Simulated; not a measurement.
## What moves the pressure of EuP?

```yaml
crystal:
  lattice:
    - [0.00000, 2.95807, 2.95807]
    - [2.95807, 0.00000, 2.95807]
    - [2.95807, 2.95807, 0.00000]
  atoms:
    - { symbol: Eu, position: [0.00000, 0.00000, 0.00000] }
    - { symbol: P, position: [0.50000, 0.50000, 0.50000] }
```

Atom numbers follow the list: Eu1, P2.

The cell is the one relaxed in the Materials Project (mp-20300), not relaxed further here; entries there can be hypothetical.

Where the f shell is localised, expect the real compound to differ from this run without U.

The magnetic state is the one reached from the start moments; no search over orders was made, so it needn't be the ground state.

Computed with an electronic-structure code, DFT, PBEsol, all-electron LAPW, scalar-relativistic.

Settings: a Γ-centred 10×10×10 k mesh, Fermi–Dirac smearing of 0.05 eV, basis error target 0.25 meV/atom, spin-polarised from start moments Eu1 7 μB.

Spin–orbit coupling is off unless a change turns it on.

In this reference run the pressure is -4.3 GPa (positive in compression). Each change below is made alone, on the same k mesh, with fractional coordinates held unless an atom is moved; x, y and z are the Cartesian axes.

(1) Order the changes by the shift of the pressure, most negative first.
A. functional lda
B. functional r2scan
C. spin-orbit coupling on
D. volume scaled by 1.025
E. functional pbe
F. no spin polarisation

Answers

(1) F (-4.8 GPa), A (-1.8 GPa), D (-1.1 GPa), C (-0.3 GPa), E (+2.9 GPa), B (+3.6 GPa).

Cost: 7 timed runs behind this (inputs of 2 atoms) took 37 s to 14 min of wall time each (median 66 s), on one thread (processor not recorded). The program was a development build.
